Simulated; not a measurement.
The cell comes from COD entry 1011070, which wasn't checked; take it as a given geometry. It is an old determination, and later ones may differ. The listed cell was then made from it by scaling, straining or moving an atom.

HgBr: DFT, PBEsol, all-electron LAPW, scalar-relativistic. What sets it apart from a plain run of this crystal: equal xx and yy strain of -2 %.

Command: `dft run input.yaml --threads 1 --pin off --max-ram 4096MiB --backend cpu --events-out ev --progress --plain --runs-dir out` The run took 3.7 min on 1 thread of Arm Neoverse V2, on a shared host, peak memory 0.91 GiB.

```yaml
crystal:
  lattice:
    - [-2.2834, 2.2834, 5.56]
    - [2.2834, -2.2834, 5.56]
    - [2.2834, 2.2834, -5.56]
  atoms:
    - { symbol: Hg, position: [0.108, 0.108, 0.0] }
    - { symbol: Hg, position: [0.892, 0.892, 0.0] }
    - { symbol: Br, position: [0.358, 0.358, 0.0] }
    - { symbol: Br, position: [0.642, 0.642, 0.0] }
kpoints:
  mp_grid: { grid: [7, 7, 7] }
  band_path:
    path:
      - [0.0, 0.0, 0.0]
      - [0.0, 0.0, 0.5]
      - [0.25, 0.25, 0.25]
      - [0.0, 0.5, 0.0]
      - [0.0, 0.0, 0.0]
      - [0.5, 0.5, -0.5]
      - [0.2921652247, 0.7078347753, -0.2921652247]
      - [-0.2921652247, 0.2921652247, 0.2921652247]
      - [0.0, 0.0, 0.0]
    npoints: 5
scf:
  occupations: { method: fermi_dirac, width: 0.02 }
hamiltonian:
  xc: pbesol
  pseudopotentials: { kind: all_electron, lapw: { basis_error: 0.001 } }
output:
  forces: true
  stress: true
  eigenvalues: true
```

Output (standing set-up lines are left out):

```
Crystal: 4 atoms, lattice volume = 115.957 Å³
Basis set: ecut = 380.10428013031617 eV, 1945 PW (Γ), FFT grids on a1+a3, a2+a3, a3, exchange–correlation at level 2
Initial density: superposition of atomic densities (chi_scale 0.1, normalization cell, long waves kept (reshape's long-wave potential 0.09 eV rms))
iter 1 solved again at ethr=1.25e-3 eV; its pass at ethr=1.00e-1 eV (dr2=1.87e0 eV) is discarded
SCF iter   1: F=—  HF=-1209127.677608 eV  |F-HF|=—  |Δ(HF+E_count)|=         —  Δρ=2.55e-2  dr2=1.87e0  ethr=1.25e-3  ⟨swp⟩=2.0  Hψ=20776  notcnv=0
preconditioner: auto → Resta (q_TF=auto, 2.848 Å⁻¹)  ε∞=3.3  [insulator: Δε(μ)=1.582 eV  Ē_g=14.007 eV  σ=0.020 eV  W_gap=1.00  n_scr=36 (ndim 8)  ℏωp=21.3 eV  f_vac=0.327  D(μ)=0.00/eV (n_scr^D=0)  ε∞_Penn≈3.3]
SCF iter   2: F=—  HF=-1209127.047992 eV  |F-HF|=—  |Δ(HF+E_count)|=   6.30e-1  Δρ=1.04e-2  dr2=2.79e-1  ethr=1.25e-3  ⟨swp⟩=3.0  Hψ=10960  notcnv=0
SCF iter   3: F=—  HF=-1209126.982160 eV  |F-HF|=—  |Δ(HF+E_count)|=   6.58e-2  Δρ=5.77e-3  dr2=8.65e-2  ethr=1.86e-4  ⟨swp⟩=2.0  Hψ=10880  notcnv=0
iter 4 solved again at ethr=1.78e-6 eV; its pass at ethr=5.77e-5 eV (dr2=2.67e-3 eV) is discarded
SCF iter   4: F=—  HF=-1209126.963613 eV  |F-HF|=—  |Δ(HF+E_count)|=         —  Δρ=1.60e-3  dr2=2.66e-3  ethr=1.78e-6  ⟨swp⟩=2.0  Hψ=18205  notcnv=0
the basis was enlarged: its passes take 414.3 KiB over the memory plan, 1 of 1 planned eigensolver slots
SCF iter   5: F=—  HF=-1209126.960604 eV  |F-HF|=—  |Δ(HF+E_count)|=   3.01e-3  Δρ=5.58e-4  dr2=4.10e-4  ethr=1.78e-6  ⟨swp⟩=2.0  Hψ=10280  notcnv=0
SCF iter   6: F=—  HF=-1209126.960696 eV  |F-HF|=—  |Δ(HF+E_count)|=   9.20e-5  Δρ=1.92e-4  dr2=5.11e-5  ethr=2.73e-7  ⟨swp⟩=2.1  Hψ=10288  notcnv=0
SCF iter   7: F=—  HF=-1209126.960734 eV  |F-HF|=—  |Δ(HF+E_count)|=   3.80e-5  Δρ=7.49e-5  dr2=1.14e-5  ethr=3.41e-8  ⟨swp⟩=3.0  Hψ=10521  notcnv=0
SCF iter   8: F=—  HF=-1209126.960739 eV  |F-HF|=—  |Δ(HF+E_count)|=   5.21e-6  Δρ=2.52e-5  dr2=1.22e-6  ethr=7.62e-9  ⟨swp⟩=3.0  Hψ=10495  notcnv=0
SCF iter   9: F=-1209126.960741 eV  HF=-1209126.960741 eV  |F-HF|=1.95e-7  |Δ(HF+E_count)|=   1.39e-6  Δρ=7.93e-6  dr2=9.84e-8  ethr=8.14e-10  ⟨swp⟩=3.0  Hψ=10756  notcnv=0
SCF 1 converged in 9 iterations: F = -1209126.960741 eV  dr2 = 9.84e-8
NSCF: frozen V_eff on 41 k-points
SCF converged after 9 iterations
Free energy (F): -1209126.960741 eV
Harris-Foulkes:  -1209126.960741 eV  (|F-HF|=1.95e-7)
Internal energy: -1209126.960741 eV  (E = F + TS)
E sigma→0 (E₀):  -1209126.960741 eV
Fermi energy:    9.505044 eV
--- Per-component energies (eV) ---
  E_band       = -20480.945212
  E_kinetic    = 1366319.591838
  E_xc         = -24904.296365
  E_electrostatic = -2550542.256214  (all electrons and nuclei)
  E_smearing   = -0.000000  (= −TS)
  E_closure    = 0.000000  (closes the sum)
  E_atoms      = -1209120.981471  (free atoms, spherical and without spin; not in F)
  Σ components = -1209126.960741   (vs F -1209126.960741, Δ=0.00e0)
  Basis errors (estimates in eV, not in F): energy 3.1e-4 per atom: plane waves 2.8e-4 (1.6e-4 summed), levels above the bands 7.4e-268, relativity 5.6e-8, radial functions 3.2e-5, core shells 2.5e-8; eigenvalues (radial functions only) 4.7e-6; not estimated: angular momenta, meshes, grids; target (lapw.basis_error) 1.0e-3; muffin-tin radii Br 1.201 Å, Hg 1.201 Å
--- Forces (eV/Å), atoms counted from 1 ---
  atom   1  Hg     0.00000000    -0.00000000     3.31788115
  atom   2  Hg    -0.00000000    -0.00000000    -3.31788115
  atom   3  Br    -0.00000000    -0.00000000    -1.06055621
  atom   4  Br     0.00000000    -0.00000000     1.06055621
  max |Σ_I F_I| component: 6.66e-16 eV/Å
--- Stress (GPa, compression-positive) ---
       -0.566012      -0.000000       0.000000
       -0.000000      -0.566012       0.000000
        0.000000       0.000000       4.150511
  P = ⅓ Tr σ = 1.0062 GPa (10.062 kbar)
--- Band table (eV; the first three rows and the last of 40) ---
  k-point 0: bands = ["-562.2775", "-562.2775", "-562.2775", "-562.2775", "-562.2235", "-562.2235", "-334.8874", "-334.8874", "-334.8835", "-334.8835", "-334.8479", "-334.8479", "-334.8479", "-334.8479", "-334.8422", "-334.8422", "-221.9116", "-221.9116", "-157.5926", "-157.5926", "-157.5040", "-157.5040", "-157.5040", "-157.5040", "-104.8356", "-104.8155", "-82.8037", "-82.8037", "-82.8037", "-82.8037", "-82.7805", "-82.7804", "-82.7778", "-82.7776", "-82.7707", "-82.7707", "-82.7697", "-82.7697", "-82.7697", "-82.7672", "-53.5238", "-53.2013", "-53.1929", "-53.1929", "-53.1622", "-53.1622", "-51.1011", "-51.1000", "-51.0784", "-51.0784", "-51.0782", "-51.0782", "-51.0125", "-51.0125", "-51.0123", "-51.0123", "-5.3926", "-4.6930", "1.1906", "2.4642", "2.4642", "3.2845", "3.3270", "3.5787", "3.6669", "3.9235", "3.9235", "4.3614", "5.3908", "5.5018", "6.5782", "7.1919", "7.1919", "7.2566", "7.2566", "11.4044", "14.8717", "14.8717", "14.9131", "15.9225", "16.4967", "18.2046", "18.2046", "19.6605", "19.7416", "20.1537", "21.5342", "21.5342", "21.5687", "21.5687"]
  k-point 1: bands = ["-562.2775", "-562.2775", "-562.2775", "-562.2775", "-562.2235", "-562.2235", "-334.8874", "-334.8874", "-334.8835", "-334.8835", "-334.8479", "-334.8479", "-334.8479", "-334.8479", "-334.8422", "-334.8422", "-221.9116", "-221.9116", "-157.5926", "-157.5926", "-157.5040", "-157.5040", "-157.5040", "-157.5040", "-104.8356", "-104.8155", "-82.8037", "-82.8037", "-82.8037", "-82.8037", "-82.7805", "-82.7804", "-82.7778", "-82.7776", "-82.7707", "-82.7707", "-82.7697", "-82.7697", "-82.7697", "-82.7672", "-53.5238", "-53.2013", "-53.1930", "-53.1929", "-53.1622", "-53.1622", "-51.1011", "-51.1000", "-51.0784", "-51.0784", "-51.0782", "-51.0782", "-51.0125", "-51.0125", "-51.0123", "-51.0123", "-5.3406", "-4.7008", "1.1934", "2.4283", "2.4572", "3.2569", "3.3074", "3.5861", "3.5886", "3.9111", "3.9851", "4.2940", "4.9982", "5.5658", "6.1698", "7.0685", "7.1601", "7.9588", "8.1090", "11.6106", "13.1839", "14.2806", "15.2919", "15.9833", "16.5598", "17.7574", "18.8898", "19.3228", "19.8171", "20.6127", "21.0223", "21.2698", "21.4248", "22.1923"]
  k-point 2: bands = ["-562.2775", "-562.2775", "-562.2775", "-562.2775", "-562.2235", "-562.2235", "-334.8874", "-334.8874", "-334.8835", "-334.8835", "-334.8479", "-334.8479", "-334.8479", "-334.8479", "-334.8422", "-334.8422", "-221.9116", "-221.9116", "-157.5926", "-157.5926", "-157.5040", "-157.5040", "-157.5040", "-157.5040", "-104.8356", "-104.8155", "-82.8037", "-82.8037", "-82.8037", "-82.8037", "-82.7805", "-82.7804", "-82.7778", "-82.7776", "-82.7707", "-82.7707", "-82.7697", "-82.7697", "-82.7697", "-82.7672", "-53.5238", "-53.2013", "-53.1930", "-53.1930", "-53.1622", "-53.1622", "-51.1011", "-51.1000", "-51.0784", "-51.0784", "-51.0782", "-51.0782", "-51.0125", "-51.0125", "-51.0123", "-51.0123", "-5.2326", "-4.7294", "1.1984", "2.3678", "2.4426", "3.2101", "3.3712", "3.5656", "3.6295", "3.8722", "4.0769", "4.2186", "4.7240", "5.9282", "6.0368", "6.7877", "6.8999", "7.9692", "8.3942", "11.8718", "13.1771", "13.8897", "14.7656", "15.3362", "16.3339", "17.7586", "19.9029", "19.9991", "20.2633", "20.7808", "21.1357", "21.5508", "22.0287", "22.9221"]
  k-point 39: bands = ["-562.2775", "-562.2775", "-562.2775", "-562.2775", "-562.2235", "-562.2235", "-334.8874", "-334.8874", "-334.8835", "-334.8835", "-334.8479", "-334.8479", "-334.8479", "-334.8479", "-334.8422", "-334.8422", "-221.9116", "-221.9116", "-157.5926", "-157.5926", "-157.5040", "-157.5040", "-157.5040", "-157.5040", "-104.8356", "-104.8155", "-82.8037", "-82.8037", "-82.8037", "-82.8037", "-82.7805", "-82.7804", "-82.7778", "-82.7776", "-82.7707", "-82.7707", "-82.7697", "-82.7697", "-82.7697", "-82.7672", "-53.5237", "-53.2013", "-53.1930", "-53.1930", "-53.1622", "-53.1622", "-51.1011", "-51.1000", "-51.0784", "-51.0784", "-51.0782", "-51.0782", "-51.0125", "-51.0125", "-51.0123", "-51.0123", "-5.0964", "-4.9820", "1.1893", "2.3842", "2.4013", "3.2518", "3.3165", "3.5980", "3.6286", "3.9344", "4.1177", "4.1252", "4.5165", "6.2335", "6.5816", "6.6674", "7.6482", "7.8280", "8.0365", "11.1880", "14.0106", "14.5636", "15.4471", "16.1747", "16.6339", "17.2805", "17.6820", "17.9793", "19.2709", "20.4649", "20.5767", "20.9082", "21.2618", "21.8788"]
```
